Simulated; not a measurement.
YOF: moving Y off its site

YOF, R-3m, a = 3.820 Å, c = 19.109 Å. The structure is a COD entry; whether it is the stable form wasn't checked. The program: PBE, PAW, 420 eV, Γ-centred 6×6×6 mesh on 6 atoms, Gaussian smearing 0.05 eV; no spin polarisation.

```
Y O F
1.0
     1.90975    1.10260    6.36963
    -1.90975    1.10260    6.36963
     0.00000   -2.20519    6.36963
Y O F
2 2 2
Cartesian
  0.0000 0.0000 4.6020
  0.0000 0.0000 14.5069
  0.0000 0.0000 2.3277
  0.0000 0.0000 16.7812
  0.0000 0.0000 7.0717
  0.0000 0.0000 12.0372
```

Atom 1 (Y) moves by x along the unit vector (0.707, -0.707, 0.000), with its periodic images; all else is held. y is the free energy of the cell over the start, F the force along the path summed over the moved atoms.

```
 x (Å) y (meV) F (eV/Å)
-0.100        ?         ?
-0.080    22.08      0.56
-0.060    12.31      0.42
-0.040     5.42      0.27
-0.020     1.35      0.14
 0.000     0.00      0.00
 0.040     5.32     -0.27
 0.060    11.94     -0.40
 0.080    21.20     -0.53
 0.100    33.13     -0.66
```

Question: Fit y = c2 x² + c3 x³ + c4 x⁴ to the energies of the other rows, give the force constant, and predict energy and force of the missing row.

Answer: Least squares on the rows shown. y = 3350.1 x² − 858.13 x³ + 4873.5 x⁴. The force constant is 2 c2 = 6.70 eV/Å² (for all images moving together, not for a lone atom). The force −dy/dx at the missing row is 0.72 eV/Å (computed 0.72). At x = -0.100 the fit asked for gives 34.85 meV. The run gave 34.87 meV, so the fit is 0.02 meV too low, a small miss on the scale of the series.

Cost: 10 runs of about 0.89 core-minutes in all, on AMD EPYC 9R45 (Zen 5) (shared hosts).

The well is nearly harmonic but slightly lopsided: at the largest displacements the energy is 34.87 meV on the negative side and 33.13 meV on the positive side, and the restoring force shows the same imbalance. Yttrium sits on a threefold axis without an inversion centre, so a cubic term is allowed for this in-plane direction.

The geometry suggests why the negative side is stiffer. Motion that way carries Y almost head-on towards an oxide ion at short range, whereas the opposite motion points mainly towards a more distant fluoride lying further out of the plane. Short-range repulsion therefore probably rises faster against oxygen, with the stronger attraction of the doubly charged anion only partly offsetting it. The curvature itself reflects the whole mixed-anion cage and can't be assigned to a single Y–O or Y–F bond.

The zero force at the start is required by the threefold axis, so it doesn't show that the Y height along c is relaxed.
